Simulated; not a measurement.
## AlGaP2 under changes of volume

One of the cells (20.379 Å³/atom); the others are scaled copies at fixed shape and fractional positions:

```
Ga P Al
1.0
     3.86549    0.00000    0.00000
     0.00000    3.86549    0.00000
     0.00000    0.00000    5.45561
Ga P Al
1 2 1
Cartesian
  0.0000 0.0000 0.0000
  1.9327 0.0000 4.0896
  0.0000 1.9327 1.3660
  1.9327 1.9327 2.7278
```

The cell comes from a database or a generator and needn't be the stable form of this composition.

```yaml
Program: an electronic-structure code
Functional: PBE
Potentials_or_basis: all-electron LAPW, scalar-relativistic
Cutoff: 276 eV (chosen from the basis error)
Basis_error_allowed: 0.001 eV/atom
k_mesh: 7 × 7 × 5
Occupations: fermi-dirac, width 0.05 eV
Spin: no spin polarisation
```

| volume (Å³/atom) | energy over the lowest point (meV/atom) | pressure (GPa) | gap on the mesh (eV) | largest force (eV/Å) |
| --- | --- | --- | --- | --- |
| 19.157 | 40.90 | 8.2 | 1.52 | 0.037 |
| 19.564 | 22.90 | 6.0 | 1.56 | 0.042 |
| 19.972 | 10.44 | 3.9 | 1.60 | 0.048 |
| 20.379 | 2.97 | 2.0 | 1.63 | 0.054 |
| 20.787 | 0.00 | 0.3 | 1.66 | 0.061 |
| 21.195 | 1.08 | -1.2 | 1.69 | 0.067 |
| 21.602 | ? | ? | ? | ? |

Question: What does the run at 21.602 Å³/atom give?

Answer: Energy over the lowest point 5.81 meV/atom; pressure -2.5 GPa; gap on the mesh 1.70 eV; largest force 0.074 eV/Å.

Worked out: A Birch-Murnaghan fit of order 3 (a polynomial in V^(-2/3)) to the other rows has its minimum at 20.88 Å³/atom with B0 = V·E''(V) = 80 GPa and B' = 4.4 at fixed shape and positions, which overstates the stiffness. It gives 5.80 meV/atom at 21.602 Å³/atom, against the run's 5.81, and -dE/dV = -2.5 GPa, against -2.5. A straight line through the other rows of the gap, of slope 1.67 eV per unit of ln V, extrapolates to 1.73 eV, against the run's 1.70.

Energies are extrapolated to zero smearing.

Caveats: an odd mesh through Γ misses points on the zone boundary, where band edges often lie. Spin-orbit coupling on Ga is left out.

Run times: 7 timed runs behind this (PBE single point; inputs of 4 atoms) took 19 to 22 s of wall time each (median 20 s), on 2 threads of Arm Neoverse V2. Launch command: `dft run input.yaml --threads 2 --pin off --max-ram 6144MiB --backend cpu --events-out ev --progress --plain --runs-dir out`. The hosts were shared, so the times are rough. The program was a development build.
